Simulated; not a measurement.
# What a strained Mo₂N layer does to its nuclei

Cell: a structure deposited in the COD, ions relaxed with PBE at fixed cell.

```yaml
crystal:
  lattice:
    - [-2.10000, 2.10000, 4.00000]
    - [2.10000, -2.10000, 4.00000]
    - [2.10000, 2.10000, -4.00000]
  atoms:
    - { symbol: Mo, position: [0.26103, 0.26103, 0.00000] }
    - { symbol: Mo, position: [0.01103, 0.51103, 0.50000] }
    - { symbol: Mo, position: [0.48897, 0.98897, 0.50000] }
    - { symbol: Mo, position: [0.73897, 0.73897, 0.00000] }
    - { symbol: N, position: [0.00000, 0.00000, 0.00000] }
    - { symbol: N, position: [0.75000, 0.25000, 0.50000] }
```

Atom numbers follow the list; atoms alike are taken as one site, whose name carries the number of the first.

The numbers come from a DFT calculation (PBE, plane waves and PAW, scalar-relativistic, 420 eV cutoff, Γ-centred 16×16×16 k-points, Fermi–Dirac smearing 0.05 eV).

The cell is stretched along z (the third Cartesian axis of the run's cell), x and y held, and the ions relax again each time.

| strain along z (%) | Mo: V along z (10²¹ V/m²) | N: V along z (10²¹ V/m²) |
| --- | --- | --- |
| -3 | ? | ? |
| -2 | 2.33 | 1.09 |
| -1 | 2.73 | 1.21 |
| 0 | 3.15 | 1.34 |
| +1 | 3.56 | 1.47 |
| +2 | 4.00 | 1.61 |
| +3 | 4.43 | 1.74 |

(1) Estimate the row at -3 % from the others.

## Answers

(1) Mo: 1.90; N: 0.97. Worked for Mo: a straight line through the other 6 rows has a slope of 0.420 × 10²¹ V/m² per per cent of strain and gives 1.90 at -3 %, against 1.90 from the run, so the response is nearly linear here. Worked for N: a straight line through the other 6 rows has a slope of 0.132 × 10²¹ V/m² per per cent of strain and gives 0.95 at -3 %, against 0.97 from the run, so the response is nearly linear here. For ¹⁴N that is 0.065 MHz of C_Q per per cent.

At this cell the PBE pressure is 9 GPa, so with PBE the cell would grow if it were relaxed. The run finds no gap above 0.1 eV (a metal, or nearly one), so the gradients can move by 10 % or more with the k-mesh. Without spin–orbit coupling (the program notes it for Mo) the gradients can shift by some per cent, and by up to a factor of two, as the program warns.

Timing: 7 timed runs behind this (inputs of 6 atoms) took 98 s to 2.2 min of wall time each (median 1.9 min), on one thread of Intel Xeon 6975P-C (Granite Rapids). Launch command: `dft run input.yaml --threads 1 --pin off --max-ram 3072MiB --backend cpu --events-out ev --progress --plain --runs-dir out`. The hosts were shared, so the times are rough. The program was a development build.
